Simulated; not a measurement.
# Orbital-resolved density of states of NaLuS2

```xyz
4
Lattice="1.9455 1.1232 6.6167 -1.9455 1.1232 6.6167 0.0000 -2.2464 6.6167" Properties=species:S:1:pos:R:3 pbc="T T T"
Na    0.0000    0.0000    0.0000
Lu    0.0000    0.0000    9.9250
S     0.0000    0.0000    4.7930
S     0.0000    0.0000   15.0570
```

Atoms are numbered in the order listed.

The structure is an experimental refinement, used without relaxation.

Spin–orbit coupling is left out, though it moves levels of the heavy atoms by tenths of an eV or more.

Level of theory: DFT, PBE, all-electron LAPW, scalar-relativistic.

Sampling and basis: a Γ-centred 7×7×7 k mesh, Fermi–Dirac smearing of 0.03 eV, basis error target 0.5 meV/atom, no spin polarisation.

States per eV for one atom of each kind, in 0.4 eV bins named by their centres, from the valence-band top, projected on a minimal set of Löwdin-orthogonalised atomic shells; orbitals are real harmonics on the Cartesian axes, equal curves share a column, and empty bins are left out, as is all above 5.9 eV, near the top of the computed bands.

Lu2 4f:

```
# E all fz3 fxz2=fyz2 fz(x2-y2)=fxyz fx(x2-3y2) fy(3x2-y2)
-11.1 0.01 0.00 0.00 0.00 0.00 0.00
-3.9 10.44 0.84 1.44 2.20 1.34 1.00
-3.5 23.80 4.11 3.46 2.65 3.53 3.92
-3.1 0.35 0.01 0.06 0.06 0.09 0.02
-2.7 0.06 0.01 0.01 0.01 0.00 0.01
-2.3 0.03 0.00 0.00 0.01 0.01 0.01
-1.9 0.05 0.00 0.00 0.01 0.01 0.00
-1.5 0.06 0.00 0.01 0.01 0.02 0.00
-1.1 0.08 0.01 0.01 0.02 0.01 0.01
-0.7 0.06 0.01 0.00 0.01 0.00 0.02
-0.3 0.03 0.01 0.00 0.01 0.00 0.01
```

Lu2 5d:

```
# E all dz2 dxz=dyz dx2-y2=dxy
-11.5 0.03 0.00 0.01 0.01
-11.1 0.77 0.00 0.24 0.14
-10.7 0.16 0.00 0.05 0.03
-3.9 0.11 0.01 0.02 0.03
-3.5 0.20 0.04 0.03 0.04
-3.1 0.46 0.15 0.06 0.09
-2.7 0.42 0.05 0.07 0.12
-2.3 0.34 0.05 0.04 0.10
-1.9 0.63 0.17 0.13 0.10
-1.5 1.11 0.16 0.29 0.19
-1.1 0.32 0.03 0.10 0.05
-0.7 0.16 0.01 0.05 0.02
-0.3 0.05 0.00 0.02 0.01
2.5 0.19 0.07 0.03 0.03
2.9 0.86 0.31 0.13 0.15
3.3 1.57 0.50 0.23 0.30
3.7 1.08 0.40 0.16 0.18
4.1 1.48 0.51 0.22 0.27
4.5 1.54 0.54 0.15 0.35
4.9 1.37 0.42 0.16 0.32
5.3 2.35 0.58 0.21 0.67
5.7 1.91 0.30 0.27 0.54
```

S3 3p:

```
# E all pz px=py
-11.1 0.01 0.00 0.00
-3.9 0.33 0.07 0.13
-3.5 0.38 0.11 0.14
-3.1 1.04 0.43 0.31
-2.7 1.41 0.43 0.49
-2.3 0.80 0.23 0.28
-1.9 1.34 0.52 0.41
-1.5 2.50 0.68 0.91
-1.1 2.01 0.75 0.63
-0.7 1.59 0.60 0.50
-0.3 0.71 0.26 0.22
0.1 0.04 0.01 0.02
2.5 0.01 0.01 0.00
2.9 0.06 0.04 0.01
3.3 0.12 0.05 0.03
3.7 0.07 0.03 0.02
4.1 0.07 0.03 0.02
4.5 0.12 0.05 0.03
4.9 0.09 0.03 0.03
5.3 0.15 0.05 0.05
5.7 0.11 0.03 0.04
```

Na1 3s:

```
# E all
-11.9 0.03
-11.5 0.08
-11.1 0.16
-10.7 0.02
-3.9 0.03
-3.5 0.03
-3.1 0.09
-2.7 0.14
-2.3 0.06
-1.9 0.05
-1.5 0.02
-1.1 0.04
-0.7 0.02
-0.3 0.01
2.5 0.01
2.9 0.04
3.3 0.08
3.7 0.03
4.1 0.09
4.5 0.23
4.9 0.26
5.3 0.50
5.7 0.45
```

Lu2 6s:

```
# E all
-11.9 0.07
-11.5 0.23
-11.1 0.19
-10.7 0.01
-3.9 0.10
-3.5 0.11
-3.1 0.30
-2.7 0.07
-2.3 0.03
-1.9 0.02
-1.5 0.03
-1.1 0.03
-0.7 0.01
2.5 0.01
2.9 0.04
3.3 0.06
3.7 0.04
4.1 0.06
4.5 0.05
4.9 0.14
5.3 0.29
5.7 0.13
```

S3 3s:

```
# E all
-11.9 0.10
-11.5 0.47
-11.1 2.53
-10.7 0.95
-3.5 0.01
-3.1 0.04
-2.7 0.02
-2.3 0.01
-1.9 0.01
-1.5 0.02
-1.1 0.03
-0.7 0.01
3.3 0.01
3.7 0.01
4.1 0.02
4.5 0.04
4.9 0.07
5.3 0.09
5.7 0.07
```

Run time: the run behind this (4 atoms in its input) needed 66 s of wall time on one thread (processor not recorded). The program was a development build.
